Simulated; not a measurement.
# Ga2Cu: properties at the relaxed cell

The task here is to estimate one member of a computed series from the others.

Program: an electronic-structure code. Level of theory: DFT r2SCAN, scalar-relativistic, plane waves, PAW. These are calculated values, not measurements.

### The starting structure

The structure is tetragonal, space group P4/mmm (No. 123). The conventional cell has a = 2.820 Å, b = 2.820 Å, c = 5.734 Å, α = 90.00°, β = 90.00°, γ = 90.00°. Around Ga (site symmetry 4mm) lie 5 Ga at 2.49 to 2.82 Å and 4 Cu at 2.57 Å. Cu (site symmetry 4/mmm) has 8 Ga at 2.57 Å and 4 Cu at 2.82 Å in its first shell of neighbours.

Structure file:

```cif
data_structure
_symmetry_space_group_name_H-M 'P 1'
_symmetry_Int_Tables_number 1
_cell_length_a 2.8202
_cell_length_b 2.8202
_cell_length_c 5.7343
_cell_angle_alpha 90.000
_cell_angle_beta 90.000
_cell_angle_gamma 90.000
_cell_volume 45.61
loop_
_atom_site_label
_atom_site_type_symbol
_atom_site_fract_x
_atom_site_fract_y
_atom_site_fract_z
_atom_site_occupancy
Ga1 Ga 0.50000 0.50000 0.28280 1
Ga2 Ga 0.50000 0.50000 0.71720 1
Cu1 Cu 0.00000 0.00000 0.00000 1
```

It is the result of an earlier relaxation at this level (volume 15.20 Å³/atom; gap on the mesh: none (metal)).

The first run:

input.yaml

```yaml
crystal:
  lattice:
    - [2.7917434463, 0.0, 0.0]
    - [0.0, 2.7917434463, 0.0]
    - [0.0, 0.0, 5.6763357843]
  atoms:
    - { symbol: Ga, position: [0.5, 0.5, 0.28280045] }
    - { symbol: Ga, position: [0.5, 0.5, 0.71719955] }
    - { symbol: Cu, position: [0.0, 0.0, 0.0] }
basis:
  ecutwfc: 500
kpoints:
  mp_grid: { grid: [16, 16, 8] }
hamiltonian:
  xc: r2scan
scf:
  occupations: { method: gaussian, width: 0.1 }
output:
  forces: true
  stress: true
  eigenvalues: true
relax:
  adjacent_minimum: "off"
  f_tol: 0.01
  max_steps: 30
  cell: { stress_tol: 0.1, fix: [volume] }
```

Run with:

```sh
dft run input.yaml --threads 1 --pin off --max-ram 2560MiB --backend cpu --events-out ev --progress --plain --runs-dir out
```

Steps of the session up to this table: Point at V/V0 = 0.97; Volume × 1.03; The cell scaled to 0.94 of its volume; Point at V/V0 = 1.06; Point at V/V0 = 0.91; Point at V/V0 = 1.10; The cell scaled to 0.88 of its volume.

One table of the session follows, with a row left open; its other results are not shown here.

It belongs to the step «Fit of the equation of state». 

```
volume (Å³/atom)  energy above the lowest point (meV/atom)  pressure (GPa)
          13.379                                      80.7           16.20
          13.835                                      42.4           10.97
          14.291                                      17.6            6.62
          14.747                                       4.1            3.00
          15.203                                       0.0           -0.04
          15.659                                         ?               ?
          16.115                                      14.1           -4.64
          16.723                                      36.1           -6.90
```

**Question.** Estimate the row for volume (Å³/atom) = 15.659.

Worked estimate for «energy above the lowest point (meV/atom)». A straight line through the neighbours (15.203, 0.0) and (16.115, 14.1) gives 0.0 + (14.1 − 0.0) × (15.659 − 15.203) / (16.115 − 15.203) = 7.1; a parabola fitted to 4 rows on both sides gives 3.9.

**Answer.** energy above the lowest point (meV/atom): 3.8; pressure (GPa): -2.57. In «energy above the lowest point (meV/atom)» the line misses by +3.3 and the parabola by +0.1.

Wall time of the runs with 3 atoms in the input, where recorded: r2SCAN fixed-volume relaxation (7 runs), 1.8 to 2.2 min each; r2SCAN cell relaxation, 2.2 min. They ran on one thread of Intel Xeon Platinum 8259CL (Skylake/Cascade Lake). This isn't a like-for-like benchmark. The hosts were shared, so the times are rough. The program was a development build.
